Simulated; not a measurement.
**WSe$_{2}$ (P6_3/mmc): gap, valleys and masses**

```
CELL_PARAMETERS angstrom
3.31524 0.00000 0.00000
-1.65762 2.87109 0.00000
0.00000 0.00000 13.71380
ATOMIC_POSITIONS crystal
W 0.33333 0.66667 0.25000
W 0.66667 0.33333 0.75000
Se 0.33333 0.66667 0.62884
Se 0.66667 0.33333 0.12884
Se 0.33333 0.66667 0.87116
Se 0.66667 0.33333 0.37116
```

Unless marked otherwise, the numbers come from r²SCAN, all-electron LAPW, scalar-relativistic. k mesh 6×6×2, fixed occupations, basis error target 1 meV/atom. The cell was relaxed by PAW under this functional, which moved its volume by +7 % from the database entry's.

Extrema are searched on a 10×10×4 mesh and refined by Newton steps; masses come from band slopes 0.005 Å⁻¹ away, 1/m* = (1/ħ²) d²E/dk², negative for holes (the finite step makes the lightest masses up to about 3 % heavy). k is in units of the reciprocal vectors.

Task: Where are the band edges, and is the gap direct?

Result: The valence maximum lies at Gamma (0.000, 0.000, 0.000) and the conduction minimum at (0.179, 0.179, 0.000), so the generalised Kohn-Sham gap of 1.334 eV is indirect; the least direct gap on the mesh is 1.875 eV. A further conduction extremum at K (0.333, 0.333, 0.000) lies 0.093 eV from the edge (2 equivalent points). A further valence extremum at K (0.333, 0.333, 0.000) lies 0.157 eV from the edge (2 equivalent points).

Task: What are the electron masses at the edge?

Result: The principal masses are 0.5, 0.538, 0.623 mₑ. One valley has a density-of-states mass (m₁m₂m₃)^(1/3) = 0.552; 6 valleys give N^(2/3) times that, 1.82; the direction-averaged conductivity mass 3/Σ(1/mᵢ) is 0.549 mₑ.

Task: What are the hole masses at the edge?

Result: The principal masses are 0.864, 0.965, 0.965 mₑ. One valley has a density-of-states mass (m₁m₂m₃)^(1/3) = 0.93; the direction-averaged conductivity mass 3/Σ(1/mᵢ) is 0.928 mₑ.

Task: Along the Cartesian direction x+y the conduction slope is 0.07514 eV·Å one step out. What is it four steps out, and what does that say?

Result: 0.2996 eV·Å, 3.987 times the first; a parabola would give 4, so the band is nearly parabolic here.

Task: What electronic dielectric constant and refractive index follow from the same bands (independent particles)?

Result: ε∞ = (13.75, 13.75, 8.44), so n ≈ √ε∞ = 3.46 (mean over directions) well under the gap and the normal reflectivity is ((n − 1)/(n + 1))² = 0.304. With the conductivity mass, a hydrogenic donor screened by ε∞ alone would bind by 13.6 eV × m*/ε∞² = 52 meV; static screening by the ions makes it shallower. Local fields, left out here, lower ε∞ by several per cent.

Task: What gap does PAW give in the same cell?

Result: 1.331 eV, -3 meV from the LAPW value.

Known limits: no spin-orbit coupling on heavy atoms; semilocal gaps are low, and what follows the gap (onsets, screening, light masses) shifts with it; no dispersion correction, so the spacing and stiffness between layers or molecules are poor; other valleys lie close above the edge, and their spacing can be off by tenths of an eV; the k mesh misses the point K, so gaps read on it can be too wide; the frozen-core PAW files of the compared runs were fitted under PBE, their cores solved anew for this functional.

Timing: 3 timed runs behind this (inputs of 6 atoms) took 17 s to 3.6 min of wall time each, on 2 threads of Intel Xeon 6975P-C (Granite Rapids). For example: r2SCAN band structure, 3.6 min. Launch command: `dft run input.yaml --threads 2 --pin off --max-ram 6144MiB --backend cpu --events-out ev --progress --plain --runs-dir out`. The hosts were shared, so the times are rough. The program was a development build.
